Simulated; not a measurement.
NbRh:

```
Rh Nb
1.0
     4.60020    0.00000    0.00000
     0.00000    2.81300    0.00000
     0.00000    0.00000    4.80800
Rh Nb
2 2
Cartesian
  3.4501 1.4065 1.5770
  1.1501 1.4065 3.2310
  3.4501 0.0000 3.9329
  1.1501 0.0000 0.8751
```

The cell isn't the ideal one: strained by +2 %.

| Item | Value |
| --- | --- |
| Program | unnamed code |
| Task | relaxation of the atoms |
| Functional | PBE |
| Potentials or basis | built-in PAW |
| Cutoff | 420 eV (not typed: the program's choice for these potentials) |
| k mesh | 5 × 7 × 5 |
| Occupations | fermi-dirac, width 0.05 eV |
| Spin | no spin polarisation |

At the start: volume 15.55 Å³/atom.

Task: Where does the relaxation end?

Result: Over 3 steps the energy falls by 21.1 meV/atom; space group Pmma (No. 51, to 0.05 Å).

Step by step:
```
step  energy change (eV)  largest force (eV/Å)
   1              0.0000                0.7047
   2             -0.0844                0.0349
   3             -0.0845                0.0037
```

Final structure:
```
Rh Nb
1.0
     4.60020    0.00000    0.00000
     0.00000    2.81300    0.00000
     0.00000    0.00000    4.80800
Rh Nb
2 2
Direct
  0.75000 0.50000 0.31093
  0.25000 0.50000 0.68907
  0.75000 0.00000 0.80255
  0.25000 0.00000 0.19745
```

Caveat: the thresholds are loose for stress.

Cost: the PBE relaxation behind this (4 atoms in its input) took 15 s (wall time) on 2 threads of Arm Neoverse N1, with a peak memory of 0.39 GiB. Launch command: `dft run input.yaml --threads 2 --pin off --max-ram 5632MiB --backend cpu --events-out ev --progress --plain --runs-dir out`. The host was shared with other jobs. The program was a development build.
